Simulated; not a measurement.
Input and command of a plane-wave DFT calculation:

```yaml
crystal:
  lattice:
    - [3.9927555474, 0.0390944268, -0.0015170863]
    - [2.0286339472, 3.5061199793, -0.0432536214]
    - [0.0130261008, -0.0928667033, 9.9674359045]
  atoms:
    - { symbol: In, position: [0.3554261357, 0.3318530631, 0.8147120231] }
    - { symbol: In, position: [0.6506918033, 0.6951385058, 0.1799277497] }
    - { symbol: Se, position: [0.0054057974, 0.0102301845, 0.0036105421] }
    - { symbol: Se, position: [0.3210995875, 0.3479598673, 0.3308225673] }
    - { symbol: Se, position: [0.6796895433, 0.6679353252, 0.6745744146] }
basis:
  ecutwfc: 350
kpoints:
  mp_grid: { grid: [8, 8, 4] }
hamiltonian:
  xc: pbe
scf:
  occupations: { method: gaussian, width: 0.01 }
output:
  forces: true
  stress: true
  eigenvalues: true
```

```bash
dft run input.yaml --threads 1 --pin off --max-ram 2560MiB --backend cpu --events-out ev --progress --plain --runs-dir out
```

Processor: Intel(R) Xeon(R) 6975P-C (Granite Rapids), 1 thread, on a host shared with other jobs.

Question: Estimate time, memory and problem size.

Answer: About 22 s on 1 thread of Intel(R) Xeon(R) 6975P-C (Granite Rapids), with other jobs on the host, peak memory 0.71 GiB. It solves 45 bands at 132 k points (the mesh reduced by the symmetry that the task leaves, which can be less than the crystal's) with about 2053 plane waves, in 7 SCF iterations.
